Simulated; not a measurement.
# Two inputs for SiO₂

This input was run with an electronic-structure code:

```yaml
crystal:
  lattice:
    - [8.27706003, 0.0, 0.0]
    - [0.0, 4.40433797, 2.4810154021]
    - [0.0, -4.40433797, 2.4810154021]
  atoms:
    - { symbol: Si, position: [0.93732906, 0.33132652, 0.65976343] }
    - { symbol: Si, position: [0.43732906, 0.65976343, 0.33132652] }
    - { symbol: Si, position: [0.56267094, 0.33132652, 0.65976343] }
    - { symbol: Si, position: [0.06267094, 0.65976343, 0.33132652] }
    - { symbol: O, position: [0.0, 0.39658322, 0.39658322] }
    - { symbol: O, position: [0.54331973, 0.96807212, 0.53467447] }
    - { symbol: O, position: [0.25, 0.73876801, 0.42638748] }
    - { symbol: O, position: [0.45668027, 0.53467447, 0.96807212] }
    - { symbol: O, position: [0.75, 0.42638748, 0.73876801] }
    - { symbol: O, position: [0.04331973, 0.53467447, 0.96807212] }
    - { symbol: O, position: [0.5, 0.39658322, 0.39658322] }
    - { symbol: O, position: [0.95668027, 0.96807212, 0.53467447] }
kpoints:
  mp_grid: { grid: [3, 5, 5] }
scf:
  occupations: { method: fermi_dirac, width: 0.02 }
  mixing: { preconditioner: kerker_dos, algorithm: broyden, beta: 0.5 }
hamiltonian:
  xc: pbe
  pseudopotentials: { kind: paw, frozen_core: stored }
output:
  forces: true
  stress: true
  populations: true
  efg: { quadrupole_moments_barn: { O: -0.02558 } }
basis:
  ecutwfc: "44.1 Ry"
```

It converged. Of its output the block on the nuclei alone is shown, without the SCF iterations, energies, forces and stress (one atom of each set):

```
--- PAW observables at the nuclei: V_zz in 10²¹ V/m², potentials from the cell's mean, atoms counted from 1 ---
  atom   1  Si V_zz =    -0.085441   η = 0.0779   by run symmetry: allowed
            electrostatic potential = -1353.255189 V   contact ρ = none
  atom   5  O  V_zz =    +9.511381   η = 0.1817   by run symmetry: allowed   C_q = -5.8830 MHz
            electrostatic potential = -617.556659 V   contact ρ = none
  atom   6  O  V_zz =    +9.656164   η = 0.1578   by run symmetry: allowed   C_q = -5.9725 MHz
            electrostatic potential = -617.587099 V   contact ρ = none
  atom   7  O  V_zz =    +9.721348   η = 0.1324   by run symmetry: allowed   C_q = -6.0129 MHz
            electrostatic potential = -617.553628 V   contact ρ = none
```

Question: Can these gradients be trusted, and how do they compare with a run on standard settings?

Answer: They agree with the standard run. Against the standard input the change is `scf.mixing.preconditioner`: not typed → kerker_dos; `basis.ecutwfc`: not typed → 44.1 Ry; `scf.mixing.algorithm`: not typed → broyden; `scf.mixing.beta`: not typed → 0.5. A site carries the number of its first atom; V_zz in 10²¹ V/m².

```json
{"site": "Si", "atom": "1", "V_zz standard": "-0.085", "η standard": "0.07", "V_zz here": "-0.085", "η here": "0.08"}
{"site": "O5", "atom": "5", "V_zz standard": "9.49", "η standard": "0.18", "V_zz here": "9.51", "η here": "0.18"}
{"site": "O6", "atom": "6", "V_zz standard": "9.63", "η standard": "0.16", "V_zz here": "9.66", "η here": "0.16"}
{"site": "O7", "atom": "7", "V_zz standard": "9.69", "η standard": "0.13", "V_zz here": "9.72", "η here": "0.13"}
```

No V_zz moves by more than 0.03. SCF iterations: 7 and 6.

On the reference run: At this cell the principal stresses reach 5 GPa in size with PBE, which can matter for small gradients. The largest force is 0.3 eV/Å, so the atoms aren't at the calculated equilibrium and relaxing them would move these values.

Of two timed runs behind this (inputs of 12 atoms), the shorter needed 13 s of wall time and the longer 18 s, on one thread of Intel Xeon Platinum 8488C (Sapphire Rapids). Launch command: `dft run input.yaml --threads 1 --pin off --max-ram 3072MiB --backend cpu --events-out ev --progress --plain --runs-dir out`. The hosts were shared, so the times are rough. The program was a development build.
